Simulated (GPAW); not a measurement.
NbAgO3:

```
Ag Nb O
1.0
     4.02399    0.00000    0.00000
     0.00000    4.02399    0.00000
     0.00000    0.00000    4.02399
Ag Nb O
1 1 3
Direct
  0.50000 0.50000 0.50000
  0.00000 0.00000 0.00000
  0.00000 0.00000 0.50000
  0.00000 0.50000 0.00000
  0.50000 0.00000 0.00000
```

The cell comes from a database or a generator and needn't be the stable form of this composition.

Base run:

```yaml
Program: GPAW 26.7.0
Functional: PBEsol
Potentials_or_basis: PAW data sets generated in the run's folder for this functional
Cutoff: 800 eV
Basis: pw
k_mesh: 7 × 7 × 7
Occupations: fermi-dirac, width 0.05 eV
Spin: no spin polarisation
```

Its results: band gap on the k mesh 1.38 eV, indirect (least direct gap 1.54 eV); pressure -11.3 GPa.

Question: The run is repeated on the same cell with these changes: k mesh from 7 × 7 × 7 to 5 × 5 × 5. What comes out?

Answer: Band gap on the k mesh 1.44 eV, indirect (least direct gap 1.57 eV); pressure -11.3 GPa.

Caveats: an odd mesh through Γ misses points on the zone boundary, where band edges often lie (some runs); the mesh misses the band edges, which the band path finds closer together (some runs).

Wall times with 5 atoms in the input: PBEsol single point, 2.3 min; PBEsol band structure, 5.4 min. They ran on one thread of Intel Xeon at 2.5 GHz (Skylake/Cascade Lake). The times give a sense of scale, and aren't a controlled comparison. The hosts were shared, so the times are rough.
